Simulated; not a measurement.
# MgTe: elastic constants, part 2 of 4

Aim: the elastic tensor from the stress of slightly strained cells, and the moduli that follow. Runs: cell and atoms relaxed (PAW); reference run (PAW); cell relaxed at 30 GPa (PAW); at 30 GPa (PAW); strain amplitude 0.08 (PAW).

DFT r²SCAN. Earlier steps stand in the parts before.

**5. The log goes on: cell relaxed at 30 GPa**

Output, continued:

```text
SCF iter   2: F=—  HF=-8921.922749 eV  |F-HF|=—  |Δ(HF+E_count)|=   2.09e-3  Δρ=3.17e-4  dr2=5.51e-5  dr2_τ=8.78e-7  ethr=1.03e-6  ⟨swp⟩=2.1  Hψ=938  notcnv=0  defer=52
SCF iter   3: F=—  HF=-8921.922762 eV  |F-HF|=—  |Δ(HF+E_count)|=   1.36e-5  Δρ=6.13e-5  dr2=1.49e-6  dr2_τ=1.22e-7  ethr=2.12e-7  ⟨swp⟩=2.0  Hψ=653  notcnv=0  defer=50
SCF iter   4: F=-8921.922763 eV  HF=-8921.922763 eV  |F-HF|=2.22e-8  |Δ(HF+E_count)|=   4.74e-7  Δρ=1.44e-5  dr2=4.58e-8  dr2_τ=3.84e-9  ethr=7.69e-10  ⟨swp⟩=9.8  Hψ=3585  notcnv=0
SCF 5 converged in 4 iterations: F = -8921.922763 eV  dr2 = 4.58e-8
  Residual-converged pass: ⟨swp⟩=1.0  Hψ=609  notcnv=0  max |occ|·‖R‖ = 7.1e-9 eV (tolerance 1.0e-8 eV)  dr2=4.58e-8  dr2_τ=3.84e-9  dr2_onsite=3.58e-8  max |Δocc| = 0.0e0
relax step   5: F+E_penalty+E_count = -8921.92276293 eV  Δ(F+E_penalty+E_count) = -1.687e-1 eV  max|allowed force component| = 5.464e-17 eV/Å  Δτ_max = 0.0000 Å  P = +29.824 GPa  Ω = 46.516 Å³  energy of the carried Pulay correction = +2.467e-3 eV  (4 SCF iters, dr2 threshold 2.00e-7 eV, accepted)
Crystal: 2 atoms, lattice volume = 46.459 Å³
iter 1 solved again at ethr=4.43e-9 eV; its pass at ethr=3.10e-3 eV (dr2=1.15e-6 eV) is discarded
SCF iter   1: F=—  HF=-8921.912030 eV  |F-HF|=—  |Δ(HF+E_count)|=         —  Δρ=3.93e-5  dr2=1.03e-6  dr2_τ=4.50e-6  ethr=4.43e-9  ⟨swp⟩=3.0  Hψ=2720  notcnv=0  defer=5
preconditioner: auto → none  [insulator: Δε(μ)=2.484 eV  Ē_g=11.454 eV  n_scr=14 (ndim 8)  ℏωp=15.4 eV  f_vac=0.025  ε∞_Penn≈2.8]
SCF iter   2: F=—  HF=-8921.912039 eV  |F-HF|=—  |Δ(HF+E_count)|=   9.03e-6  Δρ=1.88e-5  dr2=1.99e-7  dr2_τ=2.22e-9  ethr=3.97e-9  ⟨swp⟩=2.0  Hψ=870  notcnv=0  defer=13
SCF iter   3: F=-8921.912039 eV  HF=-8921.912039 eV  |F-HF|=1.96e-10  |Δ(HF+E_count)|=   1.96e-8  Δρ=3.95e-6  dr2=5.87e-9  dr2_τ=4.22e-10  ethr=2.99e-10  ⟨swp⟩=9.1  Hψ=3009  notcnv=0
SCF 6 converged in 3 iterations: F = -8921.912039 eV  dr2 = 5.87e-9
relax step   6: F+E_penalty+E_count = -8921.91203931 eV  Δ(F+E_penalty+E_count) = +1.072e-2 eV  max|allowed force component| = 4.395e-17 eV/Å  Δτ_max = 0.0000 Å  P = +29.997 GPa  Ω = 46.459 Å³  energy of the carried Pulay correction = +2.475e-3 eV  (3 SCF iters, dr2 threshold 7.78e-8 eV, accepted)
Basis set: ecut = 500 eV, 1243 PW (Γ), exchange–correlation on 120×120×120 points (64 copies of the dense FFT grid, shifted against one another)
Initial wavefunctions: pseudopotential atomic-orbital guess (no wavefunctions were taken with the density)
iter 1 solved again at ethr=3.21e-7 eV; its pass at ethr=3.10e-3 eV (dr2=8.34e-5 eV) is discarded
SCF iter   1: F=—  HF=-8921.909731 eV  |F-HF|=—  |Δ(HF+E_count)|=         —  Δρ=1.91e-4  dr2=1.51e-6  dr2_τ=2.46e-5  ethr=3.21e-7  ⟨swp⟩=3.0  Hψ=3623  notcnv=0  defer=50
preconditioner: auto → none  [insulator: Δε(μ)=2.484 eV  Ē_g=11.454 eV  n_scr=14 (ndim 8)  ℏωp=15.4 eV  f_vac=0.024  ε∞_Penn≈2.8]
SCF iter   2: F=—  HF=-8921.909748 eV  |F-HF|=—  |Δ(HF+E_count)|=   1.74e-5  Δρ=9.64e-5  dr2=4.73e-7  dr2_τ=1.58e-7  ethr=5.82e-9  ⟨swp⟩=2.0  Hψ=870  notcnv=0  defer=38
SCF iter   3: F=—  HF=-8921.909751 eV  |F-HF|=—  |Δ(HF+E_count)|=   2.70e-6  Δρ=1.44e-5  dr2=1.55e-8  dr2_τ=2.64e-9  ethr=1.82e-9  ⟨swp⟩=2.0  Hψ=870  notcnv=0  defer=38
SCF iter   4: F=—  HF=-8921.909751 eV  |F-HF|=—  |Δ(HF+E_count)|=   6.60e-8  Δρ=2.04e-6  dr2=6.87e-10  dr2_τ=5.06e-11  ethr=5.98e-11  ⟨swp⟩=2.0  Hψ=870  notcnv=0  defer=38
SCF iter   5: F=-8921.909751 eV  HF=-8921.909751 eV  |F-HF|=4.73e-11  |Δ(HF+E_count)|=   1.37e-9  Δρ=2.99e-7  dr2=1.63e-11  dr2_τ=2.81e-12  ethr=1.00e-12  ⟨swp⟩=8.9  Hψ=3412  notcnv=0
SCF 7 converged in 5 iterations: F = -8921.909751 eV  dr2 = 1.63e-11
relax step   7: F+E_penalty+E_count = -8921.90975119 eV  Δ(F+E_penalty+E_count) = +2.288e-3 eV  max|allowed force component| = 4.279e-17 eV/Å  Δτ_max = 0.0000 Å  P = +29.995 GPa  Ω = 46.459 Å³  stress off target by 4.94e-3 GPa  SCF on the basis re-selected at this cell (its energy is not comparable with the rows above)  (5 SCF iters)
basis re-selected at this cell: Δ(F+E_penalty+E_count) = +2.288e-3 eV, ΔP = -0.002 GPa vs the last step (what re-selecting the basis moved, of the pressure what is left beyond the Pulay correction that the steps carried, after the strain that the cell walked since its last selection, with what the two solves' SCF thresholds leave and, on support functions, any second-order correction that the steps lacked; it is no measure of the basis error at this ecutwfc). The dense FFT grid was sized anew with the basis: this SCF ran on 30×30×30 points, the steps before it on 36×36×36, so part of this shift can come from that change (see relax.cell in the input reference). This SCF's stress stands 4.94e-3 GPa from its target on what of the cell is left free (relax.cell.stress_tol is 5.00e-2 GPa) and its largest allowed force component is 4.28e-17 eV/Å (relax.f_tol is 2.00e-3 eV/Å): within both
SCF converged after 5 iterations
Free energy (F): -8921.909751 eV
Harris-Foulkes:  -8921.909751 eV  (|F-HF|=4.73e-11)
Internal energy: -8921.909751 eV  (E = F + TS)
E sigma→0 (E₀):  -8921.909751 eV
Fermi energy:    8.439538 eV
--- Per-component energies (eV) ---
  E_band       = -588.621456
  E_kinetic    = 264.559396
  E_local      = -2863.983615  (includes V_loc(G=0)·N_el)
  E_nonlocal   = -212.984926
  E_hartree    = 1402.062890
  E_xc         = -146.897313
  E_vxc        = -157.005510  (∫ρ·V_xc dr)
  E_paw        = -4981.842876  (= ΣΔE_a)
  E_vpaw       = -432.704558  (= ΣTr[D̂ρ^β])
  E_aug_tail   = -0.000042  (compensation charges beyond the density's cutoff)
  E_vtau       = 9.372011  (kinetic-family band-sum trace: ∫τ·v_τ [+ j·A + Jᵃ·Aᵃ] dr)
  E_ewald      = -2383.081914
  E_core_change = 0.258647  (= ΣΔE_core)
  E_smearing   = -0.000000  (= −TS)
  E_closure    = -0.000000  (closes the sum)
  Σ components = -8921.909751   (vs F -8921.909751, Δ=0.00e0)
--- Forces (eV/Å), atoms counted from 1 ---
  atom   1  Mg     0.00000000    -0.00000000    -0.00000000
  atom   2  Te    -0.00000000    -0.00000000    -0.00000000
  max |Σ_I F_I| component: 1.09e-16 eV/Å
--- Stress (GPa, compression-positive) ---
       29.995059       0.000000      -0.000000
        0.000000      29.995059       0.000000
        0.000000       0.000000      29.995059
  P = ⅓ Tr σ = 29.9951 GPa (299.951 kbar)
--- Band table (eV; the first three rows and the last of 29) ---
  k-point 0: bands = ["-69.0509", "-34.1690", "-34.1690", "-34.1690", "-27.7301", "-27.7301", "-27.7301", "-27.7034", "-27.7034", "-3.8682", "8.4395", "8.4395", "8.4395", "13.6022", "14.9781", "14.9781", "14.9781"]
  k-point 1: bands = ["-69.0508", "-34.1690", "-34.1690", "-34.1690", "-27.7307", "-27.7299", "-27.7299", "-27.7033", "-27.7033", "-3.7154", "7.4047", "8.3266", "8.3266", "14.0381", "15.2290", "15.2290", "15.3536"]
  k-point 2: bands = ["-69.0508", "-34.1690", "-34.1689", "-34.1689", "-27.7321", "-27.7294", "-27.7294", "-27.7030", "-27.7030", "-3.2980", "5.5894", "8.0838", "8.0838", "13.7307", "15.2493", "15.2493", "16.9105"]
  k-point 28: bands = ["-69.0507", "-34.1693", "-34.1685", "-34.1685", "-27.7340", "-27.7308", "-27.7270", "-27.7035", "-27.7015", "-2.0013", "4.6574", "5.1804", "5.9456", "13.4193", "15.7575", "16.1146", "16.3231"]
--- Relaxed structure (6 steps of the walk, 6 accepted, 1 SCFs on fresh bases) ---
  F+E_penalty+E_count = -8921.90975119 eV   max|allowed force component| = 4.279e-17 eV/Å   (the final SCF, on the basis selected at the relaxed cell)
  cell:  # Å, volume = 46.4587 Å³
    - [3.898724426994425e-33, 2.853289273845349, 2.853289273845349]
    - [2.853289273845349, 7.89820261159823e-33, 2.853289273845349]
    - [2.853289273845349, 2.853289273845349, 1.1286626856417964e-32]
  atoms:
    - { symbol: Mg, position: [-9.459823326994302e-34, 2.4084064638279477e-34, 1.8199607608101897e-33] }
    - { symbol: Te, position: [0.25, 0.25, 0.25] }
```

Run time: 50 s. Hardware: 1 thread of Arm Neoverse V1, shared host; peak memory 0.56 GiB.

Step by step:

```tsv
step	energy from step 1 (eV/cell)	largest force component (eV/Å)	pressure (GPa)	volume (Å³)
1	0.0000	0.0000	0.03	67.52
2	0.1982	0.0000	7.67	58.12
3	0.9307	0.0000	21.63	49.63
4	1.5962	0.0000	32.53	45.65
5	1.4274	0.0000	29.82	46.52
6	1.4381	0.0000	30.00	46.46
7	1.4404	0.0000	30.00	46.46
```

Step 1 is the start. Step 7 repeats the geometry before on a plane-wave basis chosen anew for that cell, so the energy can jump there without any move; the table keeps such jumps.

| input's cell | before | after | change |
| --- | --- | --- | --- |
| a (Å) | 4.571 | 4.035 | -11.7 % |
| b (Å) | 4.571 | 4.035 | -11.7 % |
| c (Å) | 4.571 | 4.035 | -11.7 % |
| volume (Å³/atom) | 33.76 | 23.23 | -31.2 % |

(Part 2 of 4 ends here.)
